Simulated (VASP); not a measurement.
Here is a VASP 6.6.1 calculation.

Contents of INCAR:

```
ALGO = Normal
EDIFF = 1E-7
ENCUT = 520
GGA = PE
ISIF = 2
ISMEAR = 0
LASPH = T
LCHARG = F
LREAL = F
LWAVE = F
NBANDS = 20
NELM = 100
PREC = Accurate
SIGMA = 0.1
```

File KPOINTS:

```
k-points
0
Gamma
  6 6 1
```

POSCAR

```
Te2W
1.0
    3.5605951590      0.0000000000      0.0000000000
   -1.7802975795      3.0835658603      0.0000000000
    0.0000000000      0.0000000000     17.3823901800
Te W
2 1
Direct
    0.3333333333      0.6666666667      0.8968331300
    0.3333333333      0.6666666667      0.1031668700
    0.0000000000      0.0000000000      0.0000000000
```

Potentials or basis: VASP PAW PBE potentials, release 64 (Te, W_sv).

Launch:

```bash
$ cat potpaw_PBE.64/Te/POTCAR potpaw_PBE.64/W_sv/POTCAR > POTCAR
$ mpirun -np 1 vasp_std > vasp.out
```

Q: Predict the largest force.

A: 0.310 eV/Å.

Q: Estimate the band gap on the k mesh.

A: 1.01 eV, direct.

Forces on the atoms (eV/Å):
```
Te   0.000  0.000 -0.310
Te   0.000  0.000  0.310
W    0.000  0.000  0.000
```

Caveat: spin-orbit coupling is left out, which moves the levels of the heavy elements. PBE gaps usually lie below the measured ones, often by a third to a half.

Time and hardware: the PBE single point behind this (3 atoms in its input) took 66 s of wall time on one MPI rank of Intel Xeon Platinum 8488C (Sapphire Rapids). The host was shared, so the time is rough.
